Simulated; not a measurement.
# BaTiO3 (P4mm): further runs, part 3 of 3

The steps go on from the part before.

**5. Relaxation of cell and atoms, RPBE+D4**

Input file input.yaml:

```yaml
crystal:
  lattice:
    - [3.9998, 0.0, 0.0]
    - [0.0, 3.9998, 0.0]
    - [0.0, 0.0, 4.018]
  atoms:
    - { symbol: Ba, position: [0.0, 0.0, 0.0] }
    - { symbol: Ti, position: [0.5, 0.5, 0.49] }
    - { symbol: O, position: [0.0, 0.5, 0.517] }
    - { symbol: O, position: [0.5, 0.0, 0.517] }
    - { symbol: O, position: [0.5, 0.5, 0.019] }
hamiltonian:
  xc: rpbe
  pseudopotentials: { kind: paw }
  dispersion: d4
kpoints:
  mp_grid: { grid: [7, 7, 7] }
scf:
  occupations: { method: fermi_dirac, width: 0.05 }
output:
  forces: true
  stress: true
relax:
  f_tol: 0.01
  max_steps: 40
  cell: { stress_tol: 0.05 }
```

Potentials or basis: built-in PAW.

Run with:

```bash
$ dft run input.yaml --threads 2 --pin off --max-ram 5632MiB --backend cpu --events-out ev --progress --plain --runs-dir out
```

The program printed:

```text
Warning: RAYON_NUM_THREADS=2 ignored (pool sized by the plan → 2); use --threads N
Engine: dft, x86_64-unknown-linux-gnu
Pseudopotentials: kind: paw
Pseudopotential: Ba, paw, valence charge 10, recommended cutoff 420 eV (normal), Ba.paw
Pseudopotential: Ti, paw, valence charge 12, recommended cutoff 420 eV (normal), Ti.paw
Pseudopotential: O, paw, valence charge 6, recommended cutoff 420 eV (normal), O.paw
Functional definition: RPBE
  parameter kappa = 0.804
  parameter beta = 0.06672455060314922
  exchange = rpbe_x(kappa = kappa, mu = beta*pi^2/3)
  correlation = pbe_c(beta = beta)
Crystal: 5 atoms, lattice volume = 64.282 Å³
Basis set: ecut = 420 eV, 1237 PW (Γ), exchange–correlation on 54×54×54 points (8 copies of the dense FFT grid, shifted against one another)
Bands: 25, of which v1, the nominal top of the filled ones, is band 20 counted from 1 (19 counted from 0)
Symmetry: 8 space group operations
Space group: P4mm (ITA 99), of the structure as read, at distance tolerance 4.0e-5 Å
k-points: 40 of 343 (time reversal used)
Non-local potential: Ba, projectors of the file, l = 0: 3, l = 1: 2, l = 2: 2, l = 3: 2
Non-local potential: Ti, projectors of the file, l = 0: 3, l = 1: 2, l = 2: 3, l = 3: 1
Non-local potential: O, projectors of the file, l = 0: 2, l = 1: 2, l = 2: 1
PAW form: soft (Blöchl's): semilocal exchange-correlation on the pseudo side does not see the compensation charge
PAW frozen core: Ba, regenerated for the run's functional, and the local potential with it (the file was generated under x = pbe(κ = 0.804, μ = 0.2195149727645171), c = pbe(β = 0.06672455060314922))
PAW frozen core: Ti, regenerated for the run's functional, and the local potential with it (the file was generated under x = pbe(κ = 0.804, μ = 0.2195149727645171), c = pbe(β = 0.06672455060314922))
PAW frozen core: O, regenerated for the run's functional, and the local potential with it (the file was generated under x = pbe(κ = 0.804, μ = 0.2195149727645171), c = pbe(β = 0.06672455060314922))
PAW one-centre angular grid: Ba, 194 points (default); XC on 64 Gauss nodes
PAW one-centre angular grid: Ti, 590 points (default); XC on 64 Gauss nodes
PAW one-centre angular grid: O, 110 points (default); XC on 64 Gauss nodes
Initial density: superposition of atomic densities (neutral atoms: chi_scale 0, normalization atom), corrected by the library's trained network
Initial wavefunctions: pseudopotential atomic-orbital guess
Functional: x = rpbe, c = pbe(β = 0.06672455060314922)
SCF iter   1: F=—  HF=-10180.643167 eV  |F-HF|=—  |Δ(HF+E_count)|=         —  Δρ=3.62e-3  dr2=6.23e-3  ethr=1.77e-3  ⟨swp⟩=6.0  Hψ=4974  notcnv=0
preconditioner: auto → Resta (q_TF=auto, 2.521 Å⁻¹)  ε∞=5.8  [insulator: Δε(μ)=1.989 eV  Ē_g=11.942 eV  σ=0.050 eV  W_gap=1.00  n_scr=18 (ndim 8)  ℏωp=26.2 eV  f_vac=0.000  D(μ)=0.00/eV (n_scr^D=0)  ε∞_Penn≈5.8]
SCF iter   2: F=—  HF=-10180.642975 eV  |F-HF|=—  |Δ(HF+E_count)|=   1.92e-4  Δρ=1.82e-3  dr2=1.30e-3  ethr=1.56e-5  ⟨swp⟩=2.3  Hψ=2002  notcnv=0
SCF iter   3: F=—  HF=-10180.643257 eV  |F-HF|=—  |Δ(HF+E_count)|=   2.81e-4  Δρ=4.49e-4  dr2=1.18e-4  ethr=3.26e-6  ⟨swp⟩=1.0  Hψ=990  notcnv=0
SCF iter   4: F=—  HF=-10180.643288 eV  |F-HF|=—  |Δ(HF+E_count)|=   3.18e-5  Δρ=9.01e-5  dr2=2.72e-6  ethr=2.95e-7  ⟨swp⟩=2.4  Hψ=1527  notcnv=0
SCF iter   5: F=—  HF=-10180.642404 eV  |F-HF|=—  |Δ(HF+E_count)|=   8.85e-4  Δρ=3.81e-5  dr2=6.92e-7  ethr=6.81e-9  ⟨swp⟩=2.8  Hψ=1947  notcnv=0
SCF iter   6: F=—  HF=-10180.642404 eV  |F-HF|=—  |Δ(HF+E_count)|=   3.04e-7  Δρ=1.50e-5  dr2=1.61e-7  ethr=1.73e-9  ⟨swp⟩=2.2  Hψ=1366  notcnv=0
SCF iter   7: F=-10180.642404 eV  HF=-10180.642404 eV  |F-HF|=1.96e-10  |Δ(HF+E_count)|=   1.07e-7  Δρ=2.93e-6  dr2=2.37e-9  ethr=2.50e-10  ⟨swp⟩=4.8  Hψ=3571  notcnv=0
SCF 1 converged in 7 iterations: F = -10180.642404 eV  dr2 = 2.37e-9
[... 109 lines left out ...]
preconditioner: auto → Resta (q_TF=auto, 2.509 Å⁻¹)  ε∞=5.6  [insulator: Δε(μ)=1.999 eV  Ē_g=12.076 eV  σ=0.050 eV  W_gap=1.00  n_scr=18 (ndim 8)  ℏωp=25.8 eV  f_vac=0.000  D(μ)=0.00/eV (n_scr^D=0)  ε∞_Penn≈5.6]
[... 14 lines left out ...]
SCF iter   4: F=-10180.671413 eV  HF=-10180.671413 eV  |F-HF|=3.64e-9  |Δ(HF+E_count)|=   1.03e-8  Δρ=6.88e-6  dr2=3.26e-8  ethr=5.88e-10  ⟨swp⟩=2.0  Hψ=1786  notcnv=0
iter 5 did not close the SCF: its close was put off for the readings that it lacked (scf_convergence_deferred on its scf_iter line)
SCF iter   5: F=-10180.671413 eV  HF=-10180.671413 eV  |F-HF|=1.96e-10  |Δ(HF+E_count)|=   1.24e-8  Δρ=2.19e-6  dr2=2.81e-9  ethr=8.15e-11  ⟨swp⟩=2.4  Hψ=1643  notcnv=0
SCF iter   6: F=-10180.671413 eV  HF=-10180.671413 eV  |F-HF|=1.24e-10  |Δ(HF+E_count)|=  9.84e-10  Δρ=3.82e-7  dr2=7.21e-11  ethr=7.02e-12  ⟨swp⟩=2.6  Hψ=3071  notcnv=0
SCF 11 converged in 6 iterations: F = -10180.671413 eV  dr2 = 7.21e-11
relax step  11: F+E_penalty+E_count = -10180.67141282 eV  Δ(F+E_penalty+E_count) = -1.504e-4 eV  max|allowed force component| = 4.814e-4 eV/Å  Δτ_max = 0.0012 Å  P = +0.001 GPa  Ω = 66.032 Å³  energy of the carried Pulay correction = -8.083e-4 eV  (6 SCF iters, dr2 threshold 5.51e-8 eV, accepted)
iter 1 solved again at ethr=2.15e-8 eV; its pass at ethr=3.10e-3 eV (dr2=8.59e-6 eV) is discarded
SCF iter   1: F=—  HF=-10180.672675 eV  |F-HF|=—  |Δ(HF+E_count)|=         —  Δρ=1.00e-4  dr2=6.73e-7  ethr=2.15e-8  ⟨swp⟩=3.3  Hψ=8020  notcnv=0
preconditioner: auto → Resta (q_TF=auto, 2.510 Å⁻¹)  ε∞=5.6  [insulator: Δε(μ)=1.996 eV  Ē_g=12.076 eV  σ=0.050 eV  W_gap=1.00  n_scr=18 (ndim 8)  ℏωp=25.8 eV  f_vac=0.000  D(μ)=0.00/eV (n_scr^D=0)  ε∞_Penn≈5.6]
SCF iter   2: F=—  HF=-10180.672332 eV  |F-HF|=—  |Δ(HF+E_count)|=   3.44e-4  Δρ=4.97e-5  dr2=1.16e-7  ethr=1.68e-9  ⟨swp⟩=2.7  Hψ=1852  notcnv=0
SCF iter   3: F=—  HF=-10180.672344 eV  |F-HF|=—  |Δ(HF+E_count)|=   1.25e-5  Δρ=2.26e-5  dr2=2.83e-8  ethr=2.91e-10  ⟨swp⟩=2.1  Hψ=1431  notcnv=0
SCF iter   4: F=—  HF=-10180.672347 eV  |F-HF|=—  |Δ(HF+E_count)|=   3.10e-6  Δρ=1.01e-6  dr2=4.07e-10  ethr=7.08e-11  ⟨swp⟩=2.0  Hψ=1631  notcnv=0
SCF iter   5: F=—  HF=-10180.672347 eV  |F-HF|=—  |Δ(HF+E_count)|=  4.24e-10  Δρ=4.55e-7  dr2=9.29e-11  ethr=1.02e-12  ⟨swp⟩=2.1  Hψ=1666  notcnv=0
SCF iter   6: F=-10180.672347 eV  HF=-10180.672347 eV  |F-HF|=1.82e-12  |Δ(HF+E_count)|=  8.19e-11  Δρ=1.41e-7  dr2=8.61e-12  ethr=1.00e-12  ⟨swp⟩=5.1  Hψ=3569  notcnv=0
SCF 12 converged in 6 iterations: F = -10180.672347 eV  dr2 = 8.61e-12
relax step  12: F+E_penalty+E_count = -10180.67234729 eV  Δ(F+E_penalty+E_count) = -9.345e-4 eV  max|allowed force component| = 4.358e-4 eV/Å  Δτ_max = 0.0000 Å  P = +0.010 GPa  Ω = 66.032 Å³  stress off target by 4.72e-2 GPa  SCF on the basis re-selected at this cell (its energy is not comparable with the rows above)  (6 SCF iters)
basis re-selected at this cell: Δ(F+E_penalty+E_count) = -9.345e-4 eV, ΔP = +0.009 GPa vs the last step (what re-selecting the basis moved, of the pressure what is left beyond the Pulay correction that the steps carried, after the strain that the cell walked since its last selection, with what the two solves' SCF thresholds leave and, on support functions, any second-order correction that the steps lacked; it is no measure of the basis error at this ecutwfc). This SCF's stress stands 4.72e-2 GPa from its target on what of the cell is left free (relax.cell.stress_tol is 5.00e-2 GPa) and its largest allowed force component is 4.36e-4 eV/Å (relax.f_tol is 1.00e-2 eV/Å): within both
SCF converged after 6 iterations
Free energy (F): -10180.672347 eV
Harris-Foulkes:  -10180.672347 eV  (|F-HF|=1.82e-12)
Internal energy: -10180.672347 eV  (E = F + TS)
E sigma→0 (E₀):  -10180.672347 eV
Fermi energy:    11.198053 eV
--- Per-component energies (eV) ---
  E_band       = -151.511996
  E_kinetic    = 971.658860
  E_local      = -2160.617109  (includes V_loc(G=0)·N_el)
  E_nonlocal   = 199.590242
  E_hartree    = 845.522808
  E_xc         = -493.171546
  E_vxc        = -546.641306  (∫ρ·V_xc dr)
  E_paw        = -6762.209232  (= ΣΔE_a)
  E_vpaw       = -306.555648  (= ΣTr[D̂ρ^β])
  E_aug_tail   = 0.007393  (compensation charges beyond the density's cutoff)
  E_ewald      = -2779.184742
  E_disp       = -2.104100  (pairwise vdW)
  E_core_change = -0.164921  (= ΣΔE_core)
  E_smearing   = -0.000000  (= −TS)
  E_closure    = -0.000000  (closes the sum)
  Σ components = -10180.672347   (vs F -10180.672347, Δ=0.00e0)
--- Forces (eV/Å), atoms counted from 1 ---
  atom   1  Ba     0.00000000     0.00000000    -0.00027361
  atom   2  Ti    -0.00000000     0.00000000     0.00035044
  atom   3  O      0.00000000     0.00000000    -0.00025647
  atom   4  O     -0.00000000    -0.00000000    -0.00025647
  atom   5  O     -0.00000000    -0.00000000     0.00043566
  max |Σ_I F_I| component: 4.67e-7 eV/Å
--- Stress (GPa, compression-positive) ---
       -0.007964      -0.000000       0.000000
       -0.000000      -0.007964      -0.000000
        0.000000       0.000000       0.047230
  P = ⅓ Tr σ = 0.0104 GPa (0.104 kbar)
--- Relaxed structure (10 steps of the walk, 10 accepted, 2 SCFs on fresh bases) ---
  F+E_penalty+E_count = -10180.67234729 eV   max|allowed force component| = 4.358e-4 eV/Å   (the final SCF, on the basis selected at the relaxed cell)
  cell:  # Å, volume = 66.0316 Å³
    - [3.9775264451466668, -3.0768282153168355e-33, 2.826712490761928e-17]
    - [-3.46143174223144e-33, 3.9775264451466668, -1.4326481377569014e-32]
    - [2.839574675704142e-17, -1.4391670127274439e-32, 4.173741329985366]
  atoms:
    - { symbol: Ba, position: [-1.9045117842429175e-18, -1.5889716527021045e-34, -0.009758065509676207] }
    - { symbol: Ti, position: [0.5, 0.5, 0.4734264272785558] }
    - { symbol: O, position: [6.294238898151733e-19, 0.5, 0.5202249522428727] }
    - { symbol: O, position: [0.5, -5.922530705526033e-34, 0.5202249522428727] }
    - { symbol: O, position: [0.5, 0.5, 0.03888173374537503] }
```

Wall time 80 s (2 threads of Intel Xeon at 2.50GHz (Skylake/Cascade Lake), shared host); peak memory 0.45 GiB.

Results:

* Free energy: -10180.6723 eV
* Relaxed volume: 13.21 Å³/atom
* Relaxed cell: a = 3.978 Å, b = 3.978 Å, c = 4.174 Å, α = 90.00°, β = 90.00°, γ = 90.00°
* Space group after relaxing (to 0.05 Å): P4mm (No. 99)
* Energy gained by relaxing: 6.0 meV/atom
* Ionic steps: 12
* Pressure after relaxing: 0.0 GPa
* Band gap on the k mesh: 2.00 eV

Step by step:
| step | energy change (eV) | largest force (eV/Å) | volume (Å³) |
| --- | --- | --- | --- |
| 1 | 0.0000 | 0.3361 | 64.28 |
| 2 | -0.0041 | 0.2835 | 64.81 |
| 3 | -0.0060 | 0.2582 | 64.81 |
| 4 | -0.0149 | 0.1538 | 64.91 |
| 5 | -0.0216 | 0.0570 | 65.87 |
| 6 | -0.0229 | 0.0321 | 65.70 |
| 7 | -0.0228 | 0.0094 | 65.76 |
| 8 | -0.0293 | 0.0092 | 65.76 |
| 9 | -0.0289 | 0.0442 | 66.03 |
| 10 | -0.0289 | 0.0297 | 66.07 |
| 11 | -0.0290 | 0.0005 | 66.03 |
| 12 | -0.0299 | 0.0004 | 66.03 |

Final structure:
```
Ba Ti O
1.0
     3.97753    0.00000    0.00000
     0.00000    3.97753    0.00000
     0.00000    0.00000    4.17374
Ba Ti O
1 1 3
Direct
  0.00000 0.00000 0.99024
  0.50000 0.50000 0.47343
  0.00000 0.50000 0.52022
  0.50000 0.00000 0.52022
  0.50000 0.50000 0.03888
```

Caveat: odd divisions of the mesh miss points on the zone boundary, where band edges often lie, so the gap on the mesh can be too wide; the plane-wave basis is chosen anew once the cell has moved, so the energies of steps on either side of that aren't comparable; the pressure holds a Pulay correction of +0.5 GPa for the finite cutoff; spin-orbit coupling is left out, which moves the levels of the heavy elements; the PAW data sets come from PBE, with cores solved anew for the run's functional, which leaves a small shift of forces and pressure.

**6. Overview**

```csv
task,level,spin,cell,k mesh,cutoff (eV),smearing,gap on the mesh (eV),pressure (GPa),relaxed volume (Å³/atom)
single point,r2SCAN+rVV10,"SOC, no magnetisation",as given,5 × 5 × 5,500,tetrahedron,2.34,-2.3,-
relaxation of cell and atoms,RPBE,off,relaxed,7 × 7 × 7,420,fermi-dirac 0.05 eV,1.95,0.0,14.12
relaxation of cell and atoms,RPBE+D3(BJ),off,relaxed,7 × 7 × 7,420,fermi-dirac 0.05 eV,2.05,0.0,11.50
relaxation of cell and atoms,RPBE+D4,off,relaxed,7 × 7 × 7,420,fermi-dirac 0.05 eV,2.00,0.0,13.21
```

Alike in all rows: potentials or basis built-in PAW.

Caveats: odd divisions of the mesh miss points on the zone boundary, where band edges often lie, so the gap on the mesh can be too wide; the PAW data sets come from PBE, with cores solved anew for the run's functional, which leaves a small shift of forces and pressure; the plane-wave basis is chosen anew once the cell has moved, so the energies of steps on either side of that aren't comparable (some runs); spin-orbit coupling is left out, which moves the levels of the heavy elements (some runs); with tetrahedron occupations forces and stress needn't match the slope of the energy (some runs); the volume moved by -11 % from the deposited cell, more than functionals usually miss (some runs).

Absolute energies hang on the potentials; compare differences alone.
